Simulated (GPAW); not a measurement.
A run of GPAW 26.7.0 is set up as follows.

Contents of run.py:

```python
from ase.dft.bandgap import bandgap
from ase.io import read, write
from ase.units import GPa
from gpaw import GPAW, PW

atoms = read('POSCAR')

calc = GPAW(mode=PW(800),
            xc='PBE',
            kpts={'size': (8, 8, 8), 'gamma': True},
            occupations={'name': 'methfessel-paxton', 'order': 0, 'width': 0.022},
            nbands=21,
            convergence={'density': 1e-05, 'energy': 1e-05},
            maxiter=150,
            txt='gpaw.txt')
atoms.calc = calc
energy = atoms.get_potential_energy()
forces = atoms.get_forces()
stress = atoms.get_stress()
calc.write('gs.gpw')
write('result.traj', atoms)
print(f'Energy: {energy:.6f} eV')
print('Forces (eV/A):')
print(forces.round(4))
print('Stress (GPa):', (stress / GPa).round(3))
print('Fermi level:', round(calc.get_fermi_level(), 4), 'eV')
print(f'Gap: {bandgap(calc)[0]:.4f} eV, direct: {bandgap(calc, direct=True)[0]:.4f} eV')
```

POSCAR

```
LaSe
1.0
    0.0000000000      3.0300000000      3.0300000000
    3.0300000000      0.0000000000      3.0300000000
    3.0300000000      3.0300000000      0.0000000000
La Se
1 1
Direct
    0.0000000000      0.0000000000      0.0000000000
    0.5000000000      0.5000000000      0.5000000000
```

Potentials or basis: GPAW PAW data sets (gpaw-data 1.2.1), pw.

Launch:

```sh
$ OMP_NUM_THREADS=1 python run.py
```

(1) Predict the pressure.

(2) Predict the band gap on the k mesh.

Results:

(1) 1.7 GPa.

(2) none (metal or under the smearing width).

Caveat: one-centre terms of the f shell are cut off.

Run time: the PBE single point behind this (2 atoms in its input) took 35 s of wall time on one thread of Arm Neoverse V1. The host was shared with other jobs, which can slow a run.
